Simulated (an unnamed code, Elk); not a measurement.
**Bands of Cs2O**

```
CELL_PARAMETERS angstrom
2.12800 1.22860 6.33000
-2.12800 1.22860 6.33000
0.00000 -2.45720 6.33000
ATOMIC_POSITIONS crystal
Cs 0.25600 0.25600 0.25600
Cs 0.74400 0.74400 0.74400
O 0.00000 0.00000 0.00000
```

Atom numbers follow the list: Cs1, Cs2, O3.

The cell is COD entry 9009127, as deposited and not checked against the literature; nothing was relaxed.

Spin–orbit coupling is left out, though it moves levels of the heavy atoms by tenths of an eV or more.

Level of theory: DFT, PBE, all-electron APW+lo, Dirac cores, scalar-relativistic bands in Elk 11.2.3 with local patches.

Settings: a Γ-centred 8×8×8 k mesh, Fermi–Dirac smearing of 0.0136 eV, R·Kmax = 8 on the mean sphere radius, lmax = 10, no spin polarisation; Elk's stock basis has no local orbital for empty d or f shells, so empty levels can lie too high; the unnamed code's LAPW agrees with Elk's plain run of this crystal within 0.15 eV in the gap (where the two part, Elk's levels and gaps are left out).

Points in fractions of the reciprocal vectors of this cell: Γ (0, 0, 0), T (0.5, 0.5, 0.5), H2 (0.808, 0.192, 0.5), H0 (0.5, -0.192, 0.192), L (0.5, 0, 0), S0 (0.346, -0.346, 0), S2 (0.654, 0, 0.346), F (0.5, 0, 0.5). The path joins them by straight lines in the order Γ–T–H2–H0–L–Γ–S0–S2–F; legs that retrace an earlier one aren't tabulated. Energies are in eV from the top of the valence band.

List the levels at H0 between -20 and 10 eV.

-14.88, -9.05, -8.87, -8.39, -8.24, -7.98, -7.88, -0.40, -0.16 (×2), 3.05, 3.21, 3.58, 5.25, 5.32, 6.70, 7.29, 8.43, 8.70, 8.96, 9.48.

List the levels at S2 between -20 and 10 eV.

-14.88, -8.99, -8.93, -8.35, -8.32, -7.93, -7.92, -0.35, -0.20, -0.15, 3.02, 3.24, 3.71, 5.03, 5.41, 6.87, 7.43, 8.28, 8.43, 9.07, 9.10.

List the levels at Γ between -20 and 10 eV.

-14.70, -9.00, -7.98 (×2), -7.72 (×2), -7.58, -0.93, -0.61 (×2), 1.17, 3.63, 4.74 (×2), 5.89, 6.00 (×2), 7.52 (×2), 8.25, 8.75, 9.59, 9.77 (×2).

What is the band gap?

1.17 eV, indirect from L (0.5, 0, 0) to Γ.

What is the character of the state at the top of the valence band on the path?

O p 66 %, Cs p 7 %, Cs d 3 % inside the spheres, with 24 % between them (or in higher l).

What is the character of the state at the bottom of the conduction band on the path?

Cs s 12 %, Cs p 4 % inside the spheres, with 82 % between them (or in higher l).

Wall times with 3 atoms in the input: unnamed code, 71 s, on one thread (processor not recorded). The unnamed code was a development build.
